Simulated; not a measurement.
Cu2CdGeSe4 in 2 structures

2 cells of Cu2CdGeSe4 were relaxed with r2SCAN in a PAW code. Computed values for non-magnetic cells; some structures come from databases, others from prototypes and may be hypothetical.

- stannite: it is tetragonal, I-42m (No. 121); conventional cell a = 5.772 Å, c = 11.092 Å, 23.10 Å³ an atom. Cu is surrounded by 4 Se at 2.41 Å; Cd is surrounded by 4 Se at 2.66 Å; Ge is surrounded by 4 Se at 2.41 Å; Se is surrounded by 1 Ge at 2.41 Å and 2 Cu at 2.41 Å and 1 Cd at 2.66 Å.
- database Pc (16 atoms): space group Pc (No. 7), monoclinic; a = 6.636 Å, b = 6.988 Å, c = 10.375 Å, β = 129.7° in the conventional setting, 23.15 Å³ an atom. Around Cd lie 4 Se at 2.64–2.66 Å; around Cu lie 4 Se at 2.40–2.42 Å; around Cu lie 4 Se at 2.41–2.45 Å; around Ge lie 4 Se at 2.40–2.42 Å; around Se lie 2 Cu at 2.40–2.44 Å and 1 Ge at 2.41 Å and 1 Cd at 2.66 Å; around Se lie 2 Cu at 2.42–2.45 Å and 1 Ge at 2.42 Å and 1 Cd at 2.66 Å; around Se lie 2 Cu at 2.40–2.41 Å and 1 Ge at 2.40 Å and 1 Cd at 2.64 Å; around Se lie 1 Ge at 2.40 Å and 2 Cu at 2.41–2.42 Å and 1 Cd at 2.64 Å.

Energies are counted from the lowest cell, each relaxed with the functional named (k spacing about 0.3 1/Å); gaps are on the r2SCAN cells (d direct, i indirect).
```csv
structure,space group,volume (Å³/atom),"E, r2SCAN (meV/atom)","E, PBE (meV/atom)","gap, PBE (eV)","gap, r2SCAN (eV)","gap, HSE06 (eV)"
stannite,I-42m,23.10,0,0,0,0.16 d (Γ),0.85 d (Γ)
database Pc (16 atoms),Pc,23.15,12,12,0.01 i (Γ–Z (0.10) → Γ),0.20 d (Γ),0.91 d (Γ)
```

Among these cells the lowest with r2SCAN is stannite, 12 meV an atom below the next, database Pc (16 atoms). Other structures, not computed here, could lie lower. PBE agrees on the lowest cell.

Against stannite (HSE06 gap 0.85 eV): database Pc (16 atoms) +0.06 eV at +0.2 % volume.

The runs are scalar-relativistic, without spin-orbit coupling.

Gaps or overlaps of about a tenth of an eV are at the limit of these meshes: between the points read a gap can be smaller or closed.

The meshes of the hybrids are coarse, so their gaps aren't converged to the digits shown.

Run times: 10 timed runs behind this (inputs of 8 to 16 atoms) took 30 s to 5.6 min of wall time each (median 74 s), on 2 to 4 threads of AMD EPYC 7R13 (Zen 3) or Arm Neoverse V1, plus one NVIDIA H100 GPU for 5 of the runs. Among them: PBE band structure (2 runs), 30 to 32 s each on 2 to 4 threads, plus one NVIDIA H100 GPU for one of the runs; HSE06 single point (2 runs), 4.5 to 5.6 min each on 2 to 4 threads, plus one NVIDIA H100 GPU for one of the runs. Each time covers all that its run computed. The hosts were shared with other jobs. The program was a development build.
